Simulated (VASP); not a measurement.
LiHg, 2 atoms in the cell. The structure is cubic, space group Pm-3m (No. 221). Conventional cell: a = 3.287 Å, b = 3.287 Å, c = 3.287 Å, α = 90.00°, β = 90.00°, γ = 90.00°. Around Hg (site symmetry m-3m) lie 8 Li at 2.85 Å. Around Li (site symmetry m-3m) lie 8 Hg at 2.85 Å. 

| Property | Result |
| --- | --- |
| Program | VASP 6.6.1 |
| Task | relaxation of cell and atoms |
| Functional | PBE |
| Potentials or basis | VASP PAW PBE potentials, release 64 (Hg, Li_sv) |
| Cutoff | 600 eV |
| k mesh | 8 × 8 × 8 |
| Occupations | fermi-dirac, width 0.05 eV |
| Spin | no spin polarisation |
| Further INCAR settings | ALGO = Normal; EDIFF = 1e-06; IBRION = 2; EDIFFG = -0.005; NSW = 60; ISIF = 3 |

Potentials or basis: VASP PAW PBE potentials, release 64 (Hg, Li_sv).

Run with:

```console
$ cat potpaw_PBE.64/Hg/POTCAR potpaw_PBE.64/Li_sv/POTCAR > POTCAR
$ mpirun -np 1 vasp_std > vasp.out
```

Hardware: 1 thread of Intel(R) Xeon(R) Platinum 8488C (Sapphire Rapids) (shared host).

Problem. How long does it take, and how much memory?

Solution. It took 28 s on 1 thread of Intel(R) Xeon(R) Platinum 8488C (Sapphire Rapids), on a shared host, peak memory 0.17 GiB. Counts: scf iterations 27, k points 35, ion steps 3.
